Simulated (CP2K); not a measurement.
Crystal: CuO.

```xyz
8
Lattice="2.9005 0.0000 0.0000 -0.1948 5.5406 0.0000 -1.1382 -2.2563 5.0453" Properties=species:S:1:pos:R:3 pbc="T T T"
Cu    0.4149    4.6445    1.4659
Cu    1.1525   -1.3601    3.5794
Cu    0.0558    1.3490    3.4492
Cu    1.5117    1.9354    1.5961
O     1.0624    3.8966    0.0499
O     0.2966    2.9062    3.3223
O     0.5010    1.7634    0.3704
O     2.4131    0.2587    1.3026
```

Base run:

| Quantity | Value |
| --- | --- |
| Program | CP2K 2026.2 |
| Functional | RPBE |
| Potentials or basis | POTENTIAL_UZH Cu GTH-PBE-q11, O GTH-PBE-q6; DZVP-MOLOPT-PBE-GTH basis |
| Density cutoff | 11565 eV |
| k mesh | 7 × 4 × 4 |
| Occupations | fermi-dirac, width 0.05 eV |
| Spin | no spin polarisation |

Its results: band gap on the k mesh none (metal or under the smearing width); pressure 65.6 GPa; largest force 17.911 eV/Å.

After a change of settings the same cell gave: band gap on the k mesh none (metal or under the smearing width); pressure 49.1 GPa; largest force 17.028 eV/Å. Which change was it?
A. functional from RPBE to PBEsol
B. functional from RPBE to revPBE
C. functional from RPBE to LDA
D. functional from RPBE to PBE

C.

LDA binds more tightly than RPBE, so the same cell stands under less pressure.

Caveats: the pressure on the cell as given is tens of GPa; the potentials were made for another functional, which shifts forces and pressure; the basis of atomic orbitals isn't converged, which shifts pressures, moduli and gaps; the run has no spin polarisation; semilocal functionals often make such compounds metallic where correlation or magnetic order opens a gap, which also shifts bond lengths.

Cost: 7 timed runs behind this (inputs of 8 atoms) took 1.9 to 6.5 min of wall time each (median 2 min), on 2 MPI ranks of Arm Neoverse V2. Of these: LDA single point, 1.9 min; PBEsol single point, 2 min; revPBE single point, 2 min; RPBE single point, 2 min; PBE single point, 2.1 min. Launch command: `OMP_NUM_THREADS=1 mpirun -n 2 cp2k.psmp -i cuo_scf.inp -o cuo_scf.out`. Each time covers all that its run computed. The hosts were shared with other jobs.
